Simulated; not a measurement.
The system is Zr2CN.

```xyz
4
Lattice="1.6450 0.9497 5.3726 -1.6450 0.9497 5.3726 0.0000 -1.8995 5.3726" Properties=species:S:1:pos:R:3 pbc="T T T"
Zr    0.0000    0.0000    4.0445
Zr    0.0000    0.0000   12.0734
N     0.0000    0.0000    8.0589
C     0.0000    0.0000    0.0000
```

The cell comes from a database or a generator and needn't be the stable form of this composition.

Base run:

- Program: an electronic-structure code
- Functional: PBEsol
- Potentials or basis: built-in PAW
- Cutoff: 420 eV (not typed: the program's choice for these potentials)
- k mesh: 9 × 9 × 9
- Occupations: fermi-dirac, width 0.05 eV
- Spin: no spin polarisation
- Hubbard terms: Zr d U = 3 eV

Its results: band gap on the k mesh none (metal or under the smearing width); pressure -2.2 GPa; largest force 0.004 eV/Å.

Q: After a change of settings the same cell gave: band gap on the k mesh none (metal or under the smearing width); pressure 2.1 GPa; largest force 0.076 eV/Å. Which change was it?
A. hubbard terms from Zr d U = 3 eV to none; hubbard projectors from ortho-atomic (the default) to none
B. hubbard terms from Zr d U = 3 eV to Zr d U = 1 eV
C. hubbard terms from Zr d U = 3 eV to Zr d U = 6 eV

A: C.

Caveats: U without spin polarisation on a metal has little footing; the PAW data sets come from PBE, with cores solved anew for the run's functional, which leaves a small shift of forces and pressure.

Wall times with 4 atoms in the input: PBEsol band structure, 3 s; PBEsol+U band structure (7 runs), 3.7 to 4.3 s each. They ran on 2 threads of Intel Xeon 6975P-C (Granite Rapids). Launch command: `dft run input.yaml --threads 2 --pin off --max-ram 5632MiB --backend cpu --events-out ev --progress --plain --runs-dir out`. This isn't a like-for-like benchmark. The hosts were shared, and the program was a development build.
